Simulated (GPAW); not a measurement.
Runs of GPAW 26.7.0 on Ir. It takes space group P6_3/mmc (No. 194, hexagonal). Conventional cell: a = 2.751 Å, b = 2.751 Å, c = 4.462 Å, α = 90.00°, β = 90.00°, γ = 120.00°. Around Ir (site symmetry -6m2) lie 12 Ir at 2.74 to 2.75 Å. This isn't the form of Ir at room conditions, which is fcc.

```csv
level,gap on the mesh (eV),pressure (GPa),relaxed volume (Å³/atom)
PBEsol+D3(BJ)+ATM,none,-0.1,13.89
PBEsol,none,-0.1,14.11
PBEsol+D3,none,0.0,13.81
PBEsol+D4,none,-0.1,(a)
PBEsol+D3(BJ),none,0.0,13.81
```

Alike in all rows: task relaxation of cell and atoms; potentials or basis PAW data sets generated in the run's folder for this functional, pw; no spin polarisation; cell relaxed; k mesh 8 × 8 × 5; cutoff (eV) 600; smearing fermi-dirac 0.05 eV.

Question: Estimate the missing entries.

Answer: (a) 13.91.

Caveats: the real-space grid changes only in steps as the cell moves; pairwise dispersion overbinds metals, which lowers pressure and volume (some runs).

A k mesh can miss the band edges, and the runs leave out spin-orbit coupling on Ir.

A gap of «none» marks a metal or a gap under the smearing width.

Timing: 5 timed runs behind this (inputs of 2 atoms) took 70 to 75 s of wall time each (median 70 s), on one thread of Arm Neoverse V2. Of these: PBEsol+D3(BJ) cell relaxation, 70 s; PBEsol+D4 cell relaxation, 75 s. The times give a sense of scale, and aren't a controlled comparison. The hosts were shared, so the times are rough.
